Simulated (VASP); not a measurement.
# k-point mesh for one kind of calculation, how far the need varies

VASP 6.6.1, density of states. Wanted: density of states by 0.5 eV bins within 4 %; centre of the states within 12 eV below the valence top within 0.01 eV; states at the Fermi level within 4 %.

How a row was found: one setting at a time is tightened, the rest of the input stays as it is, and the loosest value from which all tighter runs agree with the tightest within half of the tolerance is taken.

| Material | Functional | Density of states by 0.5 eV bins: mesh (spacing, 1/Å) | Centre of the states within 12 eV below the valence top: mesh (spacing, 1/Å) | States at the Fermi level: mesh (spacing, 1/Å) |
|---|---|---|---|---|
| Mg (I4/mmm) | PBE | 26 × 26 × 26 (0.10) | 22 × 22 × 22 (0.12) | 22 × 22 × 22 (0.12) |
| Pb (Im-3m) | LDA | 23 × 23 × 23 (0.10) | 19 × 19 × 19 (0.12) | 13 × 13 × 13 (0.17) |
| Tc (P6_3/mmc) | revPBE | 27 × 27 × 15 (0.10) | 23 × 23 × 12 (0.12) | > 27 × 27 × 15 (< 0.10) |
| Li (Fm-3m) | RPBE | 25 × 25 × 25 (0.10) | 21 × 21 × 21 (0.12) | 17 × 17 × 17 (0.15) |
| Co (P6_3/mmc) | LDA | 20 × 20 × 11 (0.15) | 20 × 20 × 11 (0.15) | 25 × 25 × 14 (0.12) |
| Nb (Im-3m) | PBEsol | 18 × 18 × 18 (0.15) | 23 × 23 × 23 (0.12) | > 23 × 23 × 23 (< 0.12) |
| Fe (Im-3m) | PBE+U | 18 × 18 × 18 (0.17) | 18 × 18 × 18 (0.17) | 18 × 18 × 18 (0.17) |
| Ni (Fm-3m) | PBE | 12 × 12 × 12 (0.26) | 15 × 15 × 15 (0.21) | 15 × 15 × 15 (0.21) |

A ≤ means that even the loosest run tried was enough; a > means that the value before the tightest run was still off, so the need isn't settled.

The spacing is the largest over the three reciprocal axes, with the factor 2π.

Wall time of the runs: PBE relaxation (2 runs), 12 to 13 min each on one MPI rank; RPBE relaxation, 18 min on one MPI rank; PBEsol relaxation, 21 min on one MPI rank; LDA relaxation (2 runs), 18 to 26 min each on 1 to 4 MPI ranks; PBE+U relaxation, 36 min on one MPI rank; revPBE relaxation (2 atoms), 52 min on one MPI rank. They ran on various AMD EPYC and Intel Xeon processors. Launch command of the longest: `mpirun -np 1 vasp_std > vasp.out`. This isn't a like-for-like benchmark. The hosts were shared with other jobs, which can slow a run.
